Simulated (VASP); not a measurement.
# Settings for BeSe: energy difference of two geometries

BeSe, F-43m (no. 216), 2 atoms in the cell. PBE, energy difference of two geometries; PAW potentials Se, Be (PBE set). VASP 6.6.1.

Wanted: energy difference within 2.5 meV/atom.

What the run is for: energy difference; Second geometry: volume scaled by 1.06.

Caution: the series after EDIFF ran at its loose choice, so their scatter is partly unfinished convergence.

The series start from Plane-wave cutoff (eV): 320; k-point mesh: 8 × 8 × 8; Precision mode (PREC): Accurate; Electronic threshold (eV): 1e-6; Electronic algorithm: ALGO=Normal. Each series keeps the choices made before it, and each single choice may use up half of a tolerance. Times cover all steps of a run.

## Plane-wave cutoff (eV)

| Plane-wave cutoff (eV) | Energy difference (meV/atom) | Time (s) |
|---|---|---|
| 200 | -18.2 | 5.4 |
| 250 | -18.3 | 5.8 |
| 290 | -18.2 | 6.2 |
| 320 | -18.2 | 6.6 |
| 380 | -18.1 | 7.7 |
| 440 | -18.1 | 11 |
| 520 | -18.0 | 12 |
| 650 (reference) | -18.0 | 17 |

Chosen: 200, the loosest value from which every tighter one stays within half of the tolerance.

## k-point mesh

| k-point mesh | Energy difference (meV/atom) | Time (s) |
|---|---|---|
| 3 × 3 × 3 | -31.7 | 3.4 |
| 4 × 4 × 4 | -22.9 | 3.6 |
| 5 × 5 × 5 | -19.2 | 4.1 |
| 6 × 6 × 6 | -19.0 | 5.9 |
| 8 × 8 × 8 | -18.2 | 5.4 |
| 9 × 9 × 9 | -18.7 | 6.1 |
| 12 × 12 × 12 | -18.8 | 9.0 |
| 15 × 15 × 15 (reference) | -18.9 | 13 |

Chosen: 5 × 5 × 5.

## Precision mode (PREC)

| Precision mode (PREC) | Energy difference (meV/atom) | Time (s) |
|---|---|---|
| SingleN | -20.6 | 2.8 |
| Normal | -17.8 | 3.1 |
| Accurate (reference) | -19.2 | 4.1 |

Chosen: Accurate; the one before it in the list is off by more than half of the tolerance.

## Electronic threshold (eV)

| Electronic threshold (eV) | Energy difference (meV/atom) | Time (s) |
|---|---|---|
| 0.001 | -19.1 | 3.5 |
| 0.0001 | -19.3 | 3.4 |
| 1e-5 | -19.2 | 3.6 |
| 1e-6 | -19.2 | 4.1 |
| 1e-7 | -19.2 | 3.8 |
| 1e-8 (reference) | -19.2 | 4.7 |

Chosen: 0.001.

## Electronic algorithm

| Electronic algorithm | Energy difference (meV/atom) | Time (s) |
|---|---|---|
| ALGO=Normal | -19.1 | 3.5 |
| ALGO=Fast | -19.3 | 3.9 |
| ALGO=VeryFast | -19.2 | 3.3 |
| ALGO=All ISEARCH=1 | -19.3 | 3.6 |
| ALGO=All ISEARCH=0 | -19.3 | 3.6 |
| ALGO=Damped TIME=0.4 | -19.3 | 3.4 |
| ALGO=Damped TIME=0.1 | -19.2 | 3.6 |

Chosen: ALGO=Normal; no other choice that stays within half of the tolerance saves 30 % of the time.

## All choices together

| Input | Energy difference (meV/atom) | Time (s) |
|---|---|---|
| the program's defaults (naive) | -19.5 | 1.6 |
| chosen settings | -19.1 | 3.5 |
| reference settings throughout | -18.0 | 60 |

The tolerance is met.

## The input

INCAR:
```
  GGA = PE
  ISMEAR = 0
  SIGMA = 0.03
  LWAVE = F
  LCHARG = F
  ISIF = 2
  PREC = Accurate
  LASPH = T
  LREAL = F
  ALGO = Normal
  EDIFF = 0.001
  NELM = 120
  GGA_COMPAT = F
  ENCUT = 200
  EFERMI = MIDGAP
```

KPOINTS:
```
Automatic mesh
0
Gamma
  5 5 5
  0 0 0
```

POSCAR.step1:
```
BeSe
1.0
    0.0000000000      2.5350000000      2.5350000000
    2.5350000000      0.0000000000      2.5350000000
    2.5350000000      2.5350000000      0.0000000000
Se Be
1 1
Direct
    0.7500000000      0.7500000000      0.7500000000
    0.0000000000      0.0000000000      0.0000000000
```

POSCAR.step2:
```
BeSe
1.0
    0.0000000000      2.5847185048      2.5847185048
    2.5847185048      0.0000000000      2.5847185048
    2.5847185048      2.5847185048      0.0000000000
Se Be
1 1
Direct
    0.7500000000      0.7500000000      0.7500000000
    0.0000000000      0.0000000000      0.0000000000
```

Commands (each step's output is kept before the next begins):
```
cat potpaw_PBE.64/Se/POTCAR potpaw_PBE.64/Be/POTCAR > POTCAR
cp POSCAR.step1 POSCAR
mpirun -np 1 vasp_std > vasp.out
cp POSCAR.step2 POSCAR
mpirun -np 1 vasp_std > vasp.out
```

The naive input happens to agree within the tolerance here, in 1.6 s.

The chosen input took VASP 6.6.1 3.5 s on 1 core (Intel Xeon Platinum 8488C (Sapphire Rapids)), a shared host.

## An input that fails: tetrahedra on too few k points

VASP's message: IBZKPT: tetrahedron method fails for NKPT<4. NKPT = 1.

k mesh: 8 × 8 × 8 becomes 1 × 1 × 1.

Changes against the starting input:
```
- ISMEAR = 0
- NELM = 120
+ ISMEAR = -5
+ NELM = 71
```
